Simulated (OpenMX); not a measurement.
# C (P6_3/mmc) in OpenMX: reference runs

How does C come out in PBE? The cell is run as given and disturbed.

The COD entry that gives the cell may itself be a prediction, so a difference from it is no test against experiment.

All numbers are computed with OpenMX 3.8.5; they aren't measurements. Logs are shortened: lines on timing, memory, paths and dates and some standing lists are left out, and cuts for length are marked.

### Step 1. The structure

Symmetry: P6_3/mmc, No. 194, hexagonal system. Conventional cell: a = 2.522 Å, b = 2.522 Å, c = 8.237 Å, α = 90.00°, β = 90.00°, γ = 120.00°. C (site symmetry 3m) has 4 C at 1.54 Å as nearest neighbours. C (site symmetry 3m) has 4 C at 1.54 Å as nearest neighbours.

This is a hexagonal form of diamond, not graphite.

### Step 2. Single point, PBE

C.dat reads:

```
System.CurrrentDirectory             ./
System.Name                          C
DATA.PATH                            ./DFT_DATA13
level.of.stdout                      1
level.of.fileout                     0
Species.Number                       1
<Definition.of.Atomic.Species
  C   C6.0-s2p2d1            C_PBE13
Definition.of.Atomic.Species>

Atoms.Number                         8
Atoms.SpeciesAndCoordinates.Unit     FRAC
<Atoms.SpeciesAndCoordinates
    1  C     0.6666666667    0.3333333333    0.8437500000   2.000  2.000
    2  C     0.3333333333    0.6666666667    0.3437500000   2.000  2.000
    3  C     0.6666666667    0.3333333333    0.6562500000   2.000  2.000
    4  C     0.3333333333    0.6666666667    0.1562500000   2.000  2.000
    5  C     0.0000000000    0.0000000000    0.9062500000   2.000  2.000
    6  C     0.0000000000    0.0000000000    0.4062500000   2.000  2.000
    7  C     0.0000000000    0.0000000000    0.5937500000   2.000  2.000
    8  C     0.0000000000    0.0000000000    0.0937500000   2.000  2.000
Atoms.SpeciesAndCoordinates>

Atoms.UnitVectors.Unit               Ang
<Atoms.UnitVectors
     2.5221000000    0.0000000000    0.0000000000
    -1.2610500000    2.1842026709    0.0000000000
     0.0000000000    0.0000000000    8.2371000000
Atoms.UnitVectors>

scf.XcType                           GGA-PBE
scf.SpinPolarization                 off
scf.ElectronicTemperature            580.226
scf.energycutoff                     300.0
scf.maxIter                          100
scf.EigenvalueSolver                 band
scf.Kgrid                            13 13 5
scf.Mixing.Type                      rmm-diisk
scf.Init.Mixing.Weight               0.05
scf.Min.Mixing.Weight                0.001
scf.Max.Mixing.Weight                0.3
scf.Mixing.History                   25
scf.Mixing.StartPulay                8
scf.criterion                        1.0e-8
scf.stress.tensor                    on
MD.Type                              nomd
```

Potentials or basis: OpenMX 2013 PBE set, C6.0-s2p2d1, grid cutoff 300 Ry.

The run is started by

```
$ openmx C.dat -nt 1 > C.std
```

C.out:

```text
Required cutoff energy (Ryd) for 3D-grids = 300.0000
      Used cutoff energy (Ryd) for 3D-grids = 333.6865, 333.6865, 287.4167
  Num. of grids of a-, b-, and c-axes = 24, 24, 84

  Num.Grid1.    24
  Num.Grid2.    24
  Num.Grid3.    84

  Cell_Volume =    306.214732664976 (Bohr^3)
  GridVol     =      0.006328842854 (Bohr^3)
  Cell vectors (bohr) of the grid cell (gtv)
    gtv_a =  0.198586579825,  0.000000000000,  0.000000000000
    gtv_b = -0.099293289912,  0.171981022980,  0.000000000000
    gtv_c =  0.000000000000,  0.000000000000,  0.185307880244
    |gtv_a| =  0.198586579825
    |gtv_b| =  0.198586579826
    |gtv_c| =  0.185307880244

***********************************************************

***********************************************************
                  SCF history at MD= 1
***********************************************************

   SCF=   1  NormRD=  1.000000000000  Uele= -12.542006091925
   SCF=   2  NormRD=  2.402593765120  Uele= -12.579366233928
   SCF=   3  NormRD=  2.385007697175  Uele= -12.583715868414
   SCF=   4  NormRD=  1.676065635822  Uele= -12.754960364535
   SCF=   5  NormRD=  1.179355956665  Uele= -12.863716007171
   SCF=   6  NormRD=  0.830920248597  Uele= -12.933144602069
   SCF=   7  NormRD=  0.586183456619  Uele= -12.977520629976
   SCF=   8  NormRD=  0.414058016289  Uele= -13.005833643203
   SCF=   9  NormRD=  0.015713110940  Uele= -13.059811202374
   SCF=  10  NormRD=  0.000759431326  Uele= -13.052059041672
   SCF=  11  NormRD=  0.000456238917  Uele= -13.052002398758
   SCF=  12  NormRD=  0.000076637066  Uele= -13.051968235867
   SCF=  13  NormRD=  0.000010776657  Uele= -13.051968958076
   SCF=  14  NormRD=  0.000001772417  Uele= -13.051972736980
   SCF=  15  NormRD=  0.000000273233  Uele= -13.051973384489
   SCF=  16  NormRD=  0.000000027142  Uele= -13.051973489365
   SCF=  17  NormRD=  0.000000004245  Uele= -13.051973499336

***********************************************************
        Total energy (Hartree) at MD = 1
***********************************************************

  Uele.        -13.051973499336

  Ukin.         33.764898366057
  UH0.       -1447.371580510315
  UH1.           0.096765645930
  Una.         -23.187062295383
  Unl.          -4.283807076528
  Uxc0.         -7.858438194125
  Uxc1.         -7.858438194125
  Ucore.      1409.991027077423
  Uhub.          0.000000000000
  Ucs.           0.000000000000
[... 90 lines left out ...]
   22    0.24201448269827   0.24201448269827
   [... 82 higher levels ...]

   [... 420 further k-points ...]

   kloop=422
   k1=   0.00000 k2=  -0.00000 k3=   0.00000

    1   -0.86767888388819  -0.86767888388819
    2   -0.80548448498344  -0.80548448498344
    3   -0.80361565969915  -0.80361565969915
    4   -0.65437750748490  -0.65437750748490
    5   -0.57003877164906  -0.57003877164906
    6   -0.32078233145676  -0.32078233145676
[... 14 lines left out ...]
   21    0.18842738480579   0.18842738480579
   22    0.20433418097540   0.20433418097540
   [... 82 higher levels ...]

***********************************************************
                   Mulliken populations
***********************************************************

  Total spin moment (muB)   0.000000000

                    Up spin      Down spin     Sum           Diff
      1    C      2.002422551  2.002422551   4.004845102   0.000000000
      2    C      2.002422551  2.002422551   4.004845102   0.000000000
      3    C      2.002422551  2.002422551   4.004845102   0.000000000
      4    C      2.002422551  2.002422551   4.004845102   0.000000000
      5    C      1.997577449  1.997577449   3.995154898   0.000000000
      6    C      1.997577449  1.997577449   3.995154898   0.000000000
      7    C      1.997577449  1.997577449   3.995154898   0.000000000
      8    C      1.997577449  1.997577449   3.995154898   0.000000000

 Sum of MulP: up   =    16.00000 down          =    16.00000
              total=    32.00000 ideal(neutral)=    32.00000

  Decomposed Mulliken populations

    1    C          Up spin      Down spin     Sum           Diff
            multiple
  s           0    0.485785256  0.485785256   0.971570513   0.000000000
   sum over m      0.485785256  0.485785256   0.971570513   0.000000000
  s           1    0.013466683  0.013466683   0.026933366   0.000000000
   sum over m      0.013466683  0.013466683   0.026933366   0.000000000
   sum over m+mul  0.499251940  0.499251940   0.998503879   0.000000000
  px          0    0.459719969  0.459719969   0.919439938   0.000000000
  py          0    0.459723639  0.459723639   0.919447279   0.000000000
  pz          0    0.459489272  0.459489272   0.918978544   0.000000000
   sum over m      1.378932880  1.378932880   2.757865761   0.000000000
  px          1    0.017553836  0.017553836   0.035107672   0.000000000
  py          1    0.017538069  0.017538069   0.035076137   0.000000000
  pz          1    0.016022823  0.016022823   0.032045647   0.000000000
   sum over m      0.051114728  0.051114728   0.102229455   0.000000000
   sum over m+mul  1.430047608  1.430047608   2.860095216   0.000000000
[... 162 lines left out ...]
   sum over m      1.375174732  1.375174732   2.750349464   0.000000000
  px          1    0.017302832  0.017302832   0.034605664   0.000000000
  py          1    0.017288510  0.017288510   0.034577021   0.000000000
  pz          1    0.017106301  0.017106301   0.034212601   0.000000000
   sum over m      0.051697643  0.051697643   0.103395287   0.000000000
   sum over m+mul  1.426872375  1.426872375   2.853744751   0.000000000
  d3z^2-r^2   0    0.017327877  0.017327877   0.034655753   0.000000000
  dx^2-y^2    0    0.015282910  0.015282910   0.030565820   0.000000000
  dxy         0    0.015286662  0.015286662   0.030573324   0.000000000
  dxz         0    0.013221641  0.013221641   0.026443283   0.000000000
  dyz         0    0.013220754  0.013220754   0.026441508   0.000000000
   sum over m      0.074339844  0.074339844   0.148679688   0.000000000
   sum over m+mul  0.074339844  0.074339844   0.148679688   0.000000000

***********************************************************
       xyz-coordinates (Ang) and forces (Hartree/Bohr)
***********************************************************

<coordinates.forces
  8
    1     C     1.26105   0.72807   6.95005  -0.000064990173  0.000177078365  0.005985585887
    2     C    -0.00000   1.45614   2.83150   0.000064990046 -0.000177078300  0.005985585884
    3     C     1.26105   0.72807   5.40560  -0.000064990055  0.000177078296 -0.005985585881
    4     C    -0.00000   1.45614   1.28705   0.000064990165 -0.000177078367 -0.005985585889
    5     C     0.00000   0.00000   7.46487   0.000039255513 -0.000117928587  0.006622454633
    6     C     0.00000   0.00000   3.34632  -0.000039255418  0.000117928541  0.006622454630
    7     C     0.00000   0.00000   4.89078   0.000039255431 -0.000117928541 -0.006622454627
    8     C     0.00000   0.00000   0.77223  -0.000039255500  0.000117928588 -0.006622454636
coordinates.forces>

***********************************************************
       Fractional coordinates of the final structure
***********************************************************

     1      C     0.66666666670000   0.33333333330000   0.84375000000000
     2      C     0.33333333330000   0.66666666670000   0.34375000000000
     3      C     0.66666666670000   0.33333333330000   0.65625000000000
     4      C     0.33333333330000   0.66666666670000   0.15625000000000
     5      C     0.00000000000000   0.00000000000000   0.90625000000000
     6      C     0.00000000000000   0.00000000000000   0.40625000000000
     7      C     0.00000000000000   0.00000000000000   0.59375000000000
     8      C     0.00000000000000   0.00000000000000   0.09375000000000
```

Run time: 6.7 min. Hardware: 1 thread of Arm Neoverse V2, shared host; peak memory 1 GiB.

What came out:

```
Free energy            : -1270.9523 eV
Pressure               : 2.4 GPa
Largest force          : 0.341 eV/Å
Band gap on the k mesh : 4.65 eV, indirect (least direct gap 5.28 eV)
```

Forces on the atoms (eV/Å):
```
C   -0.003  0.009  0.308
C    0.003 -0.009  0.308
C   -0.003  0.009 -0.308
C    0.003 -0.009 -0.308
C    0.002 -0.006  0.341
C   -0.002  0.006  0.341
C    0.002 -0.006 -0.341
C   -0.002  0.006 -0.341
```

Caveat: an odd mesh through Γ misses points on the zone boundary, where band edges often lie; the basis of atomic orbitals isn't converged, which shifts pressures, moduli and gaps.

### Step 3. Single point, PBE (atoms moved at random, drawn with an rms of 0.05 Å)

Changes to C.dat since step 2:

```diff
@@ -4,3 +4,3 @@
 level.of.stdout                      1
-level.of.fileout                     0
+level.of.fileout                     1
 Species.Number                       1
@@ -13,10 +13,10 @@
 <Atoms.SpeciesAndCoordinates
-    1  C     0.6666666667    0.3333333333    0.8437500000   2.000  2.000
-    2  C     0.3333333333    0.6666666667    0.3437500000   2.000  2.000
-    3  C     0.6666666667    0.3333333333    0.6562500000   2.000  2.000
-    4  C     0.3333333333    0.6666666667    0.1562500000   2.000  2.000
-    5  C     0.0000000000    0.0000000000    0.9062500000   2.000  2.000
-    6  C     0.0000000000    0.0000000000    0.4062500000   2.000  2.000
-    7  C     0.0000000000    0.0000000000    0.5937500000   2.000  2.000
-    8  C     0.0000000000    0.0000000000    0.0937500000   2.000  2.000
+    1  C     0.6871320000    0.3510970000    0.8484020000   2.000  2.000
+    2  C     0.3384920000    0.6812140000    0.3448280000   2.000  2.000
+    3  C     0.6490750000    0.3110160000    0.6528390000   2.000  2.000
+    4  C     0.3401640000    0.6596720000    0.1531050000   2.000  2.000
+    5  C     0.0017330000    0.0025270000    0.9115580000   2.000  2.000
+    6  C    -0.0097080000   -0.0044340000    0.3964780000   2.000  2.000
+    7  C     0.0180260000    0.0144900000    0.5898660000   2.000  2.000
+    8  C     0.0047560000    0.0002400000    0.0906410000   2.000  2.000
 Atoms.SpeciesAndCoordinates>
```

Potentials or basis: OpenMX 2013 PBE set, C6.0-s2p2d1, grid cutoff 300 Ry.

The run is started by

```
$ openmx C.dat -nt 1 > C.std
```

C.out:

```text
Required cutoff energy (Ryd) for 3D-grids = 300.0000
      Used cutoff energy (Ryd) for 3D-grids = 333.6865, 333.6865, 287.4167
  Num. of grids of a-, b-, and c-axes = 24, 24, 84

  Num.Grid1.    24
  Num.Grid2.    24
  Num.Grid3.    84

  Cell_Volume =    306.214732664976 (Bohr^3)
  GridVol     =      0.006328842854 (Bohr^3)
  Cell vectors (bohr) of the grid cell (gtv)
    gtv_a =  0.198586579825,  0.000000000000,  0.000000000000
    gtv_b = -0.099293289912,  0.171981022980,  0.000000000000
    gtv_c =  0.000000000000,  0.000000000000,  0.185307880244
    |gtv_a| =  0.198586579825
[... 381 lines left out ...]
  dxy         0    0.015673073  0.015673073   0.031346145   0.000000000
  dxz         0    0.014601009  0.014601009   0.029202019   0.000000000
  dyz         0    0.014600504  0.014600504   0.029201009   0.000000000
   sum over m      0.078109200  0.078109200   0.156218401   0.000000000
   sum over m+mul  0.078109200  0.078109200   0.156218401   0.000000000

***********************************************************
       xyz-coordinates (Ang) and forces (Hartree/Bohr)
***********************************************************

<coordinates.forces
  8
    1     C     1.29026   0.76687   6.98837  -0.021610971945 -0.031090829659 -0.021025772886
    2     C    -0.00533   1.48791   2.84038  -0.006713743840 -0.033819163225 -0.051520384307
    3     C     1.24483   0.67932   5.37750   0.037926030774  0.055527121515  0.014021851748
    4     C     0.02605   1.44086   1.26114  -0.012307210123  0.015359462855  0.004529750161
    5     C     0.00118   0.00552   7.50859   0.016564528418  0.019748818136 -0.036256487910
    6     C     1.24216   2.17452   3.26583   0.017455869701  0.033511529255  0.070628389030
    7     C     0.02719   0.03165   4.85879  -0.038290731411 -0.050202520526 -0.005632267132
    8     C     0.01169   0.00052   0.74662   0.006858730177 -0.009096396131  0.025251661750
coordinates.forces>

***********************************************************
       Fractional coordinates of the final structure
***********************************************************

     1      C     0.68713200000000   0.35109700000000   0.84840200000000
     2      C     0.33849200000000   0.68121400000000   0.34482800000000
     3      C     0.64907500000000   0.31101600000000   0.65283900000000
     4      C     0.34016400000000   0.65967200000000   0.15310500000000
     5      C     0.00173300000000   0.00252700000000   0.91155800000000
     6      C     0.99029200000000   0.99556600000000   0.39647800000000
     7      C     0.01802600000000   0.01449000000000   0.58986600000000
     8      C     0.00475600000000   0.00024000000000   0.09064100000000
```

It took 7.4 min on 1 thread of Arm Neoverse V2, shared host; peak memory 1 GiB.

What came out:

| Quantity | Value |
| --- | --- |
| Free energy | -1270.4723 eV |
| Pressure | 4.7 GPa |
| Largest force | 4.119 eV/Å |
| Band gap on the k mesh | 3.93 eV, indirect (least direct gap 4.27 eV) |

Forces on the atoms (eV/Å):
```
C   -1.111 -1.599 -1.081
C   -0.345 -1.739 -2.649
C    1.950  2.855  0.721
C   -0.633  0.790  0.233
C    0.852  1.016 -1.864
C    0.898  1.723  3.632
C   -1.969 -2.582 -0.290
C    0.353 -0.468  1.298
```

Caveat: an odd mesh through Γ misses points on the zone boundary, where band edges often lie; the basis of atomic orbitals isn't converged, which shifts pressures, moduli and gaps.
